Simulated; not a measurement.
Structure from Materials Project entry mp-1699 (possibly hypothetical), not relaxed further.

An input for AlCr$_{2}$: DFT, PBEsol, all-electron LAPW, scalar-relativistic.

Command: `dft run input.yaml --threads 1 --pin off --max-ram 4096MiB --backend cpu --events-out ev --progress --plain --runs-dir out` The run took about 130 s on 1 thread of a shared machine.

```yaml
crystal:
  lattice:
    - [-1.465389668, 1.465389668, 4.3128422586]
    - [1.465389668, -1.465389668, 4.3128422586]
    - [1.465389668, 1.465389668, -4.3128422586]
  atoms:
    - { symbol: Al, position: [0.0, 0.0, 0.0] }
    - { symbol: Cr, position: [0.31549273, 0.31549273, 0.0] }
    - { symbol: Cr, position: [0.68450727, 0.68450727, 0.0] }
kpoints:
  mp_grid: { grid: [16, 16, 16] }
  band_path:
    path:
      - [0.0, 0.0, 0.0]
      - [0.0, 0.0, 0.5]
      - [0.25, 0.25, 0.25]
      - [0.0, 0.5, 0.0]
      - [0.0, 0.0, 0.0]
      - [0.5, 0.5, -0.5]
      - [0.2788615141, 0.7211384859, -0.2788615141]
      - [-0.2788615141, 0.2788615141, 0.2788615141]
      - [0.0, 0.0, 0.0]
    npoints: 14
scf:
  occupations: { method: fermi_dirac, width: 0.05 }
hamiltonian:
  xc: pbesol
  pseudopotentials: { kind: all_electron, lapw: { basis_error: 0.001 } }
output:
  forces: true
  stress: true
  eigenvalues: true
  populations: true
  dos: { projected: true, de: 0.2, e_range: [-14, 8] }
```

Set-up and iterations as logged by the program (the results part is left out, to be predicted):

```
Al: projections on atomic orbitals take those of the free atom 1s2 2s2 2p6 3s2 3p1, of charge +0.00 (hamiltonian.pseudopotentials.projection_atoms)
Cr: projections on atomic orbitals take those of the free atom 1s2 2s2 2p6 3s2 3p6 3d5 4s1, of charge +0.00 (hamiltonian.pseudopotentials.projection_atoms)
LAPW: plane waves up to 9.400 Å⁻¹, error target 1.0e-3 eV per atom; small_component_spin mean_spin; Al in spheres of 1.180 Å, 11 of its electrons in bands, Dirac shells []; Cr in spheres of 1.180 Å, 14 of its electrons in bands, Dirac shells []
Engine: dft
Pseudopotentials: kind: all_electron
Pseudopotential: Al, LAPW, valence charge 11, Koelling and Harmon's equation, gaussian nucleus
Pseudopotential: Cr, LAPW, valence charge 14, Koelling and Harmon's equation, gaussian nucleus
Functional definition: PBEsol
  exchange = pbesol_x
  correlation = pbesol_c
Crystal: 3 atoms, lattice volume = 37.045 Å³
Basis set: ecut = 336.6788988101567 eV, 529 PW (Γ), FFT grids on a1+a3, a2+a3, a3, exchange–correlation at level 2
Bands: 24, of which v1, the nominal top of the filled ones, is band 20 counted from 1 (19 counted from 0)
Symmetry: 16 space group operations
Space group: I4/mmm (ITA 139), of the structure as read, at distance tolerance 3.3e-5 Å
k-points: 349 of 4096
Non-local potential: Al, projectors of the file, none
Non-local potential: Cr, projectors of the file, none
Initial density: superposition of atomic densities (chi_scale 0.1, normalization cell, long waves kept (reshape's long-wave potential 0.00 eV rms))
Initial wavefunctions: plane waves of lowest kinetic energy (no species holds an atomic orbital)
Functional: x = pbesol(κ = 0.804, μ = 0.12345679012345678), c = pbesol(β = 0.046)
iter 1 solved again at ethr=8.10e-3 eV; its pass at ethr=1.00e-1 eV (dr2=3.16e0 eV) is discarded
SCF iter   1: F=—  HF=-63732.975122 eV  |F-HF|=—  |Δ(HF+E_count)|=         —  Δρ=9.52e-2  dr2=3.17e0  ethr=8.10e-3  ⟨swp⟩=2.0  Hψ=57074  notcnv=0
SCF iter   2: F=—  HF=-63731.593383 eV  |F-HF|=—  |Δ(HF+E_count)|=    1.38e0  Δρ=5.43e-2  dr2=3.19e0  ethr=8.10e-3  ⟨swp⟩=3.0  Hψ=30015  notcnv=0
SCF iter   3: F=—  HF=-63729.577706 eV  |F-HF|=—  |Δ(HF+E_count)|=    2.02e0  Δρ=2.60e-2  dr2=3.20e-1  ethr=8.10e-3  ⟨swp⟩=2.9  Hψ=26409  notcnv=0
SCF iter   4: F=—  HF=-63729.510130 eV  |F-HF|=—  |Δ(HF+E_count)|=         —  Δρ=8.92e-3  dr2=7.59e-2  ethr=8.21e-4  ⟨swp⟩=2.9  Hψ=26772  notcnv=0
the basis was enlarged: its passes take 521.2 KiB over the memory plan, 1 of 1 planned eigensolver slots
iter 5 solved again at ethr=8.17e-6 eV; its pass at ethr=1.95e-4 eV (dr2=3.19e-3 eV) is discarded
SCF iter   5: F=—  HF=-63729.456929 eV  |F-HF|=—  |Δ(HF+E_count)|=   5.32e-2  Δρ=2.88e-3  dr2=3.18e-3  ethr=8.17e-6  ⟨swp⟩=2.0  Hψ=44120  notcnv=0
SCF iter   6: F=—  HF=-63729.456380 eV  |F-HF|=—  |Δ(HF+E_count)|=   5.49e-4  Δρ=1.14e-3  dr2=4.94e-4  ethr=8.14e-6  ⟨swp⟩=2.0  Hψ=24769  notcnv=0
SCF iter   7: F=—  HF=-63729.456018 eV  |F-HF|=—  |Δ(HF+E_count)|=   3.62e-4  Δρ=3.46e-4  dr2=4.94e-5  ethr=1.27e-6  ⟨swp⟩=2.1  Hψ=24800  notcnv=0
SCF iter   8: F=—  HF=-63729.456003 eV  |F-HF|=—  |Δ(HF+E_count)|=   1.43e-5  Δρ=4.50e-5  dr2=9.53e-7  ethr=1.27e-7  ⟨swp⟩=2.1  Hψ=24793  notcnv=0
SCF iter   9: F=—  HF=-63729.456003 eV  |F-HF|=—  |Δ(HF+E_count)|=   2.96e-7  Δρ=1.42e-5  dr2=7.87e-8  ethr=2.44e-9  ⟨swp⟩=2.0  Hψ=24784  notcnv=0
SCF iter  10: F=-63729.456003 eV  HF=-63729.456003 eV  |F-HF|=4.36e-8  |Δ(HF+E_count)|=   1.23e-7  Δρ=5.01e-6  dr2=1.94e-8  ethr=2.02e-10  ⟨swp⟩=3.0  Hψ=27207  notcnv=0
```

Spin polarisation is left out, and whether a magnetic state lies lower isn't shown here.

What pressure will this run report?

-2.51 GPa (positive in compression).

How large will the largest force be?

0.139 eV/Å.

Is there a band gap?

none: with an odd electron count and no spin polarisation the bands can't all be full, a metal in this set-up (spin order or a larger cell could open a gap).
